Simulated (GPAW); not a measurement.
# In2Te3 (Imm2) in GPAW: reference runs

Aim: a first look at In2Te3 with PBE, on the cell as given.

Everything below comes from runs of GPAW 26.7.0. Logs are shortened: lines on timing, memory, paths and dates and some standing lists are left out, and cuts for length are marked. The log counts tension as positive stress, the text compression.

## (1) The crystal as given

It takes space group Imm2 (No. 44, orthorhombic). Conventional cell: a = 4.474 Å, b = 13.414 Å, c = 6.449 Å, α = 90.00°, β = 90.00°, γ = 90.00°. Te (site symmetry m) has 3 In at 2.86 to 2.89 Å as nearest neighbours. Te (site symmetry mm2) is surrounded by 2 In at 2.76 Å. In (site symmetry m) has 4 Te at 2.76 to 2.89 Å as nearest neighbours.

The cell is a database's computed one.

## (2) Single point, PBE

Contents of run.py:

```python
from ase import Atoms
from ase.dft.bandgap import bandgap
from ase.io import write
from ase.units import Bohr, GPa
from gpaw import GPAW, PW
from gpaw.elf import elf_from_dft_calculation

atoms = Atoms(['Te', 'Te', 'Te', 'In', 'In'],
              cell=[[-2.2370915, 6.706784095, 3.2243583125],
                    [2.2370915, -6.706784095, 3.2243583125],
                    [2.2370915, 6.706784095, -3.2243583125]],
              scaled_positions=[[0.370984, 0.0234335, 0.3475505],
                                [0.9731835, 0.9731835, 0.0],
                                [0.675883, 0.0234335, 0.6524495],
                                [0.078747, 0.240054, 0.838693],
                                [0.401361, 0.240054, 0.161307]],
              pbc=True)

calc = GPAW(mode=PW(600),
            xc='PBE',
            kpts={'size': (7, 7, 7), 'gamma': True},
            occupations={'name': 'fermi-dirac', 'width': 0.05},
            nbands=37,
            convergence={'density': 1e-05, 'energy': 1e-05},
            maxiter=150,
            txt='gpaw.txt')
atoms.calc = calc
energy = atoms.get_potential_energy()
forces = atoms.get_forces()
stress = atoms.get_stress()
calc.write('gs.gpw')
write('result.traj', atoms)
print(f'Energy: {energy:.6f} eV')
print('Forces (eV/A):')
print(forces.round(4))
print('Stress (GPa):', (stress / GPa).round(3))
print('Fermi level:', round(calc.get_fermi_level(), 4), 'eV')
print(f'Gap: {bandgap(calc)[0]:.4f} eV, direct: {bandgap(calc, direct=True)[0]:.4f} eV')

# fields on the real-space grid
write('density.cube', atoms, data=calc.get_pseudo_density() * Bohr**3)
write('potential.cube', atoms, data=calc.get_electrostatic_potential())
write('elf.cube', atoms, data=elf_from_dft_calculation(calc).data)
```

Potentials or basis: GPAW PAW data sets (gpaw-data 1.2.1), pw.

Command:

```bash
$ OMP_NUM_THREADS=1 python run.py
```

gpaw.txt:

```text
__  _  _
 | _ |_)|_||  |
 |__||  | ||/\| - 26.7.0

Input parameters:
  mode=PW(ecut=600.0),
  convergence={'density': 1e-05, 'energy': 1e-05},
  kpts=MonkhorstPack(size=(7, 7, 7), gamma=True),
  maxiter=150,
  nbands=37,
  occupations=Occupations(name='fermi-dirac', width=0.05),
  xc=XC(name='PBE')

Diagonalizing LCAO Hamiltonian
Converting LCAO to pw mode

       Te

             Te

        InTe

               In

Atoms  # Å, Bohr magnetons
|   | symbol |         x |        y |         z |    initial magnetic moments |
|---|--------|-----------|----------|-----------|-----------------------------|
| 0 |     Te |  0.000000 | 4.661892 |  0.151116 | ( 0.0000,  0.0000,  0.0000) |
| 1 |     Te |  0.000000 | 0.000000 |  6.275785 | ( 0.0000,  0.0000,  0.0000) |
| 2 |     Te |  0.000000 | 8.751676 |  0.151116 | ( 0.0000,  0.0000,  0.0000) |
| 3 |     In |  2.237092 | 4.543082 | -1.676318 | ( 0.0000,  0.0000,  0.0000) |
| 4 |     In | -0.000000 | 2.163702 |  1.548040 | ( 0.0000,  0.0000,  0.0000) |

Unit cell  # Å
| periodic |         x |         y |         z |  lengths |     angles |
|----------|-----------|-----------|-----------|----------|------------|
|      yes | -2.237092 |  6.706784 |  3.224358 | 7.770587 | 146.536383 |
|      yes |  2.237092 | -6.706784 |  3.224358 | 7.770587 |  60.667365 |
|      yes |  2.237092 |  6.706784 | -3.224358 | 7.770587 | 130.968420 |

Number of symmetries: 4
Symmetry operations  # r_c * U_cc + t_c -> r_c
|   | kind |            matrix            |
|---|------|------------------------------|
| 0 |  σ   |  1, 1, 1,  0, 0,-1,  0,-1, 0 |
| 1 |  E   |  1, 0, 0,  0, 1, 0,  0, 0, 1 |
| 2 |  C2  |  0, 1, 0,  1, 0, 0, -1,-1,-1 |
| 3 |  σ   |  0, 0,-1,  1, 1, 1, -1, 0, 0 |

BZ-sampling:
  Number of BZ points: 343
  Number of IBZ points: 64

  Monkhorst-Pack size: [7, 7, 7]
  Monkhorst-Pack shift: [0, 0, 0]

K-points  # in reciprocal-cell coordinates
|     |                                coordinates |     weight |
|-----|--------------------------------------------|------------|
|   0 | (  0.00000000,   0.00000000,   0.00000000) | 0.00291545 |
|   1 | (  0.14285714,  -0.14285714,  -0.14285714) | 0.00583090 |
|   2 | (  0.14285714,  -0.14285714,   0.00000000) | 0.01166181 |
|   3 | (  0.14285714,  -0.14285714,   0.14285714) | 0.00583090 |
|   4 | (  0.14285714,   0.00000000,  -0.14285714) | 0.01166181 |
|   5 | (  0.14285714,   0.00000000,   0.00000000) | 0.01166181 |
|   6 | (  0.14285714,   0.14285714,  -0.14285714) | 0.00583090 |
|   7 | (  0.28571429,  -0.28571429,  -0.28571429) | 0.00583090 |
|   8 | (  0.28571429,  -0.28571429,  -0.14285714) | 0.01166181 |
|   9 | (  0.28571429,  -0.28571429,   0.00000000) | 0.01166181 |
| ... |                                            |            |
|  63 | (  0.42857143,   0.42857143,   0.42857143) | 0.02332362 |

Plane wave coefficients: 6484
Cutoff: 600.0 eV

Spin-components: 1 (collinear spins)
Bands:           37
Projectors:      27
Spin-degeneracy: 2
Datatype:        complex128

Parallelization:
  kpt:    1
  domain: 1
  band:   1

Density:
  Valence electrons: 44.0
  Components: 1
  Grid points: [45 45 45]
  Charge: 0.0  # |e|

Potential:
  Grid points: [45 45 45]

species:
  Te:
    name:    Tellurium
    Z:       52.0
    valence: 6
    core:    46
    charge:  0.0  # [|e|]
    compensation charges:
      type: gauss
      rc: 0.36  # [Å]
      lmax: 2
    cutoffs:
      filter: 2.09  # [Å]
      core: 3.17  # [Å]
    projectors
    | kind |    occ | energy [eV] | rcut [Å] |
    |------|--------|-------------|----------|
    |   5s |  2.000 |     -15.089 |    1.180 |
    |   5p |  4.000 |      -5.955 |    1.196 |
    |    s |        |      12.123 |    1.180 |
    |    p |        |      21.256 |    1.196 |
    |    d |        |       0.000 |    1.238 |

    Using partial waves for Te as LCAO basis

  In:
    name:    Indium
    Z:       49.0
    valence: 13
    core:    36
    charge:  0.0  # [|e|]
    compensation charges:
      type: gauss
      rc: 0.36  # [Å]
      lmax: 2
    cutoffs:
      filter: 2.09  # [Å]
      core: 2.48  # [Å]
    projectors
    | kind |    occ | energy [eV] | rcut [Å] |
    |------|--------|-------------|----------|
    |   5s |  2.000 |      -8.203 |    1.185 |
    |   5p |  1.000 |      -2.521 |    1.244 |
    |   4d | 10.000 |     -18.629 |    1.148 |
    |    s |        |      19.008 |    1.185 |
    |    p |        |      24.691 |    1.244 |
    |    d |        |       8.583 |    1.148 |

    Using partial waves for In as LCAO basis

Reference energy: -874322.889622  # eV

eigensolver:
  PPCG
  Converge bands: occupied
  niter=2

density mixing:
  MSR1-Mixer
  Pratt-step length: 0.05
  Maximum mixing coefficient: 0.75
  Old densities: 10
  SVD Regularization: 0.005
  Good broyden scale: 1.0
  Trust region scale: 1.0
  Backstep threshold: 4.0
  History deletion threshold: 6.0
  Fourier metric: weight=20.0, sigma=0.015

occupation numbers:
  Fermi-Dirac:
    width: 0.0500  # eV

poisson solver:
  ecut: 4800.0  # eV

xc functional:
  name: PBE with 2 nearest neighbor stencil

convergence criteria:
[... 6 lines left out ...]
|iter     | |      energy | eigst |  dens |
|---------|-|-------------|-------|-------|
|iter:   1| |  -17.047417 | +0.10 |       |
|iter:   2| |  -17.023542 | -1.83 | -1.23 |
|iter:   3| |  -16.766603 | -2.05 | -1.26 |
|iter:   4| |  -16.746752 | -3.10 | -1.71 |
|iter:   5| |  -16.747528 | -4.19 | -2.34 |
|iter:   6| |  -16.747670 | -4.87 | -2.80 |
|iter:   7| |  -16.747675c| -5.82 | -3.24 |
|iter:   8| |  -16.747682c| -6.62 | -3.66 |
|iter:   9| |  -16.747682c| -7.68c| -4.34 |
|iter:  10| |  -16.747682c| -7.86c| -4.82 |
|iter:  11| |  -16.747682c| -8.28c| -5.26c|

Converged in 11 steps
Energy contributions relative to reference atoms: (reference = -874322.889622)

Energy contributions:
  Kinetic:          44.221553
  Coulomb:         -43.725368
  Zero:              0.792658
  External:          0.000000
  Xc:              -18.036047
  Entropy:          -0.000957
  Spinorbit:         0.000000
  ----------------------------
  Free energy:     -16.748160
  Extrapolated:    -16.747682

dipole moment: (-24.986622, 17.692860, 2.471873)  # |e|*Ang

Fermi level: 3.966
Eigenvalues  # (at kpt = [0.000, 0.000, 0.000])
| band index |      eig [eV] | occ [0-2] |
|------------|---------------|-----------|
|          0 |       -11.046 |     2.000 |
|        ... |               |           |
|         15 |         0.143 |     2.000 |
|         16 |         0.605 |     2.000 |
|         17 |         1.567 |     2.000 |
|         18 |         2.101 |     2.000 |
|         19 |         3.082 |     2.000 |
|         20 |         3.087 |     2.000 |
[... 8 lines left out ...]
|         29 |         8.821 |     0.000 |
|         30 |         9.793 |     0.000 |
|        ... |               |           |
|         36 |        11.929 |     0.000 |

No gap
No difference between direct/indirect transitions

Forces  # eV/Ang
|       x |        y |        z |
|---------|----------|----------|
| 0.00000 |  0.00175 |  0.01632 |  # Te   0
| 0.00000 |  0.00000 | -0.00942 |  # Te   1
| 0.00000 | -0.00175 |  0.01632 |  # Te   2
| 0.00000 |  0.02344 | -0.01168 |  # In   3
| 0.00000 | -0.02344 | -0.01168 |  # In   4

Stress tensor  # eV/Ang^3
|        x |        y |        z |
|----------|----------|----------|
| 0.001748 | 0.000000 | 0.000000 |
| 0.000000 | 0.001265 | 0.000000 |
| 0.000000 | 0.000000 | 0.001462 |

# Writing to gs.gpw (mode='')
```

It took 8.1 min on 1 thread of Arm Neoverse V2, shared host; peak memory 0.6 GiB.

Results:

| Quantity | Value |
| --- | --- |
| Free energy | -16.7482 eV |
| Pressure | -0.2 GPa |
| Largest force | 0.026 eV/Å |
| Band gap on the k mesh | 0.12 eV, indirect (least direct gap 0.18 eV) |

Forces on the atoms (eV/Å):
```
Te   0.000  0.002  0.016
Te   0.000  0.000 -0.009
Te   0.000 -0.002  0.016
In   0.000  0.023 -0.012
In   0.000 -0.023 -0.012
```

Levels at points of the mesh, in eV from the valence-band top:
```tsv
k point	band 19	band 20	band 21	band 22	band 23	band 24	band 25	band 26
(0.00, 0.00, 0.00)	-1.74	-0.76	-0.75	-0.07	0.12	1.68	2.79	3.44
```

Caveat: spin-orbit coupling is left out, which moves the levels of the heavy elements; an odd mesh through Γ misses points on the zone boundary, where band edges often lie; the program warned that so skewed a cell can give wrong results.
